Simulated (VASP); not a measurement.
# SrSnO3 (Pm-3m) in VASP: a series of runs, part 2 of 2

VASP 6.6.1. The steps go on from the part before.

### 3 Single point, BLYP

Input file INCAR:

```
AGGAC = 1.0 ; AGGAX = 1.0
ALDAC = 0.0 ; ALDAX = 1.0
ALGO = Normal ; EDIFF = 1E-7
ENCUT = 520 ; GGA = B5
ISIF = 2 ; ISMEAR = 0
LASPH = T ; LCHARG = T
LELF = T ; LREAL = F
LVHAR = T ; LWAVE = F
NBANDS = 29 ; NELM = 60
PREC = Accurate ; SIGMA = 0.1
```

Input file KPOINTS:

```
k-points
0
Gamma
  4 4 4
```

Input file POSCAR:

```
SrSnO3
1.0
    4.1148590000      0.0000000000      0.0000000000
    0.0000000000      4.1148590000      0.0000000000
    0.0000000000      0.0000000000      4.1148590000
Sr Sn O
1 1 3
Direct
    0.5000000000      0.5000000000      0.5000000000
    0.0000000000      0.0000000000      0.0000000000
    0.5000000000      0.0000000000      0.0000000000
    0.0000000000      0.0000000000      0.5000000000
    0.0000000000      0.5000000000      0.0000000000
```

Potentials or basis: VASP PAW PBE potentials, release 64 (Sr_sv, Sn_d, O).

Started as:

```
cat potpaw_PBE.64/Sr_sv/POTCAR potpaw_PBE.64/Sn_d/POTCAR potpaw_PBE.64/O/POTCAR > POTCAR
mpirun -np 1 vasp_std > vasp.out
```

OUTCAR:

```text
EDIFF = 1E-7
   ENCUT = 520
   GGA = B5
   ISIF = 2
   ISMEAR = 0
   LASPH = T
   LREAL = F
   NELM = 60
   PREC = Accurate

 ion  position               nearest neighbor table
   1  0.500  0.500  0.500-   3 2.91   4 2.91   5 2.91   3 2.91   5 2.91   3 2.91   4 2.91   3 2.91
                             4 2.91   5 2.91   5 2.91   4 2.91   2 3.56   2 3.56   2 3.56   2 3.56
   2  0.000  0.000  0.000-   3 2.06   4 2.06   5 2.06   4 2.06   5 2.06   3 2.06   1 3.56   1 3.56
                             1 3.56   1 3.56   1 3.56   1 3.56   1 3.56   1 3.56
   3  0.500  0.000  0.000-   2 2.06   2 2.06   1 2.91   1 2.91   1 2.91   1 2.91
   4  0.000  0.000  0.500-   2 2.06   2 2.06   1 2.91   1 2.91   1 2.91   1 2.91
   5  0.000  0.500  0.000-   2 2.06   2 2.06   1 2.91   1 2.91   1 2.91   1 2.91

  LATTYP: Found a simple cubic cell.
 ALAT       =     4.1148590000

  Lattice vectors:

 A1 = (   4.1148590000,   0.0000000000,   0.0000000000)
 A2 = (   0.0000000000,   4.1148590000,   0.0000000000)
 A3 = (   0.0000000000,   0.0000000000,   4.1148590000)

Analysis of symmetry for initial positions (statically):
=====================================================================
 Subroutine PRICEL returns:
 Original cell was already a primitive cell.

 Routine SETGRP: Setting up the symmetry group for a
 simple cubic supercell.

 Subroutine GETGRP returns: Found 48 space group operations
 (whereof 48 operations were pure point group operations)
 out of a pool of 48 trial point group operations.

The static configuration has the point symmetry O_h .

Analysis of symmetry for dynamics (positions and initial velocities):
=====================================================================
 Subroutine PRICEL returns:
 Original cell was already a primitive cell.

 Routine SETGRP: Setting up the symmetry group for a
 simple cubic supercell.

 Subroutine GETGRP returns: Found 48 space group operations
[... 115 lines left out ...]
  volume/ion in A,a.u.               =      13.93        94.04
  Fermi-wavevector in a.u.,A,eV,Ry     =   1.382939  2.613375 26.021412  1.912520
  Thomas-Fermi vector in A             =   2.507583
   LORBIT       =      0    0 simple, 1 ext, 2 COOP (PROOUT), +10 PAW based schemes
   GGA     = B5    functional components
   LHFCALC =     F    Hartree Fock is set to
   AEXX    =    0.0000 exact exchange contribution
   IVDW    =     0    specifies the selected vdW correction
   LEPSILON=     F    determine dielectric tensor
   LRPA    =     F    only Hartree local field effects (RPA)
 non-spin polarized calculation
 Gauss-broadening in eV      SIGMA  =   0.10
  energy-cutoff  :      520.00
  volume of cell :       69.67
 maximum number of plane-waves:      1924
 NGX is ok and might be reduce to    32
   NGX = 15   NGY = 15   NGZ = 15

 number of electron      42.0000016 magnetization

 Free energy of the ion-electron system (eV)
  ---------------------------------------------------
  ext. energy  EPLUGINS =         0.00000000
  ---------------------------------------------------
  free energy    TOTEN  =       -29.26276255 eV

  energy without entropy =      -29.26276255  energy(sigma->0) =      -29.26276255

 E-fermi :   5.0915     XC(G=0): -10.2701

 val. band max:        4.5672293468   @ k =   0.5000   0.5000   0.5000
 cond. band min:       5.5625740166   @ k =   0.0000   0.0000   0.0000
 fundamental gap:      0.9953446698
 Fermi energy:         5.0914586607

 k-point     1 :       0.0000    0.0000    0.0000
  band No.  band energies     occupation
      1     -28.7115      2.00000
      2     -16.0591      2.00000
      3     -16.0591      2.00000
      4     -15.2335      2.00000
      5     -15.2335      2.00000
      6     -15.2335      2.00000
[... 309 lines left out ...]
     28      13.7452      0.00000
     29      14.8810      0.00000

------------------------ aborting loop because EDIFF is reached ----------------------------------------

  FORCE on cell =-STRESS in cart. coord.  units (eV):
  Direction    XX          YY          ZZ          XY          YZ          ZX
  --------------------------------------------------------------------------------------
  -------------------------------------------------------------------------------------
  Total        1.7190461      1.7190461      1.7190461     -0.0000000      0.0000000     -0.0000000
  in kB       39.5305837     39.5305837     39.5305837     -0.0000000      0.0000000     -0.0000000
  external PRESSURE =      39.5305837 kB  Pullay stress =       0.0000000 kB

 VOLUME and BASIS-vectors are now :
 -----------------------------------------------------------------------------
  energy-cutoff  :      520.00
  volume of cell :       69.67
      direct lattice vectors                 reciprocal lattice vectors
     4.114859000  0.000000000  0.000000000     0.243021693  0.000000000  0.000000000
     0.000000000  4.114859000  0.000000000     0.000000000  0.243021693  0.000000000
     0.000000000  0.000000000  4.114859000     0.000000000  0.000000000  0.243021693

 POSITION                                       TOTAL-FORCE (eV/Angst)
 -----------------------------------------------------------------------------------
      2.05743      2.05743      2.05743         0.000000      0.000000      0.000000
      0.00000      0.00000      0.00000         0.000000      0.000000      0.000000
      2.05743      0.00000      0.00000         0.000000      0.000000      0.000000
      0.00000      0.00000      2.05743         0.000000      0.000000      0.000000
      0.00000      2.05743      0.00000         0.000000      0.000000      0.000000
 -----------------------------------------------------------------------------------
    total drift:                                0.000000      0.000000     -0.000000

  FREE ENERGIE OF THE ION-ELECTRON SYSTEM (eV)
  ---------------------------------------------------
  free  energy   TOTEN  =       -29.2627625542 eV

  energy  without entropy=      -29.2627625542  energy(sigma->0) =      -29.26276255
```

OSZICAR:

```text
N       E                     dE             d eps       ncg     rms          rms(c)
DAV:   1     0.443078837103E+03    0.44308E+03   -0.21220E+04   618   0.185E+03
DAV:   2     0.133653917338E+02   -0.42971E+03   -0.40878E+03   711   0.536E+02
DAV:   3    -0.328036208898E+02   -0.46169E+02   -0.45785E+02   708   0.149E+02
DAV:   4    -0.350327048788E+02   -0.22291E+01   -0.22219E+01   944   0.301E+01
DAV:   5    -0.350790408449E+02   -0.46336E-01   -0.46314E-01   738   0.329E+00    0.165E+01
DAV:   6    -0.292294088334E+02    0.58496E+01   -0.23899E+01   771   0.566E+01    0.106E+01
DAV:   7    -0.293132288832E+02   -0.83820E-01   -0.19503E+00   669   0.741E+00    0.708E+00
DAV:   8    -0.292915344803E+02    0.21694E-01   -0.49276E-01   676   0.490E+00    0.125E+00
DAV:   9    -0.292612281921E+02    0.30306E-01   -0.14576E-01   793   0.338E+00    0.211E-01
DAV:  10    -0.292625296075E+02   -0.13014E-02   -0.10946E-02   722   0.589E-01    0.112E-01
DAV:  11    -0.292627404019E+02   -0.21079E-03   -0.44751E-04   812   0.141E-01    0.381E-02
DAV:  12    -0.292627641908E+02   -0.23789E-04   -0.29480E-05   725   0.544E-02    0.103E-02
DAV:  13    -0.292627626737E+02    0.15171E-05   -0.98486E-06   862   0.252E-02    0.479E-03
DAV:  14    -0.292627626412E+02    0.32468E-07   -0.10462E-06   733   0.618E-03    0.383E-03
DAV:  15    -0.292627625542E+02    0.87004E-07   -0.49696E-07   694   0.532E-03
   1 F= -.29262763E+02 E0= -.29262763E+02  d E =-.205535E-12
```

Wall time 48 s (1 thread of AMD EPYC 7R13 (Zen 3), shared host); peak memory 0.15 GiB.

What came out:

```
Free energy            : -29.2628 eV
Pressure               : 4.0 GPa
Band gap on the k mesh : 1.00 eV, indirect (least direct gap 1.79 eV)
```

Levels at points of the mesh, in eV from the valence-band top:
| k point | band 18 | band 19 | band 20 | band 21 | band 22 | band 23 | band 24 | band 25 |
| --- | --- | --- | --- | --- | --- | --- | --- | --- |
| (0.00, 0.00, 0.00) | -1.00 | -0.80 | -0.80 | -0.80 | 1.00 | 5.28 | 5.28 | 5.93 |
| (0.50, 0.00, 0.00) | -1.20 | -1.20 | -1.12 | -1.12 | 4.96 | 6.68 | 6.80 | 7.40 |
| (0.50, 0.50, 0.00) | -1.57 | -1.57 | -0.72 | -0.07 | 6.73 | 7.51 | 7.84 | 8.42 |
| (0.50, 0.50, 0.50) | -0.70 | 0.00 | 0.00 | 0.00 | 5.49 | 5.49 | 5.49 | 8.74 |

Caveat: the PAW data sets were made with another functional, which shifts forces and pressure a little; spin-orbit coupling is left out, which moves the levels of the heavy elements. A k mesh can miss the band edges.
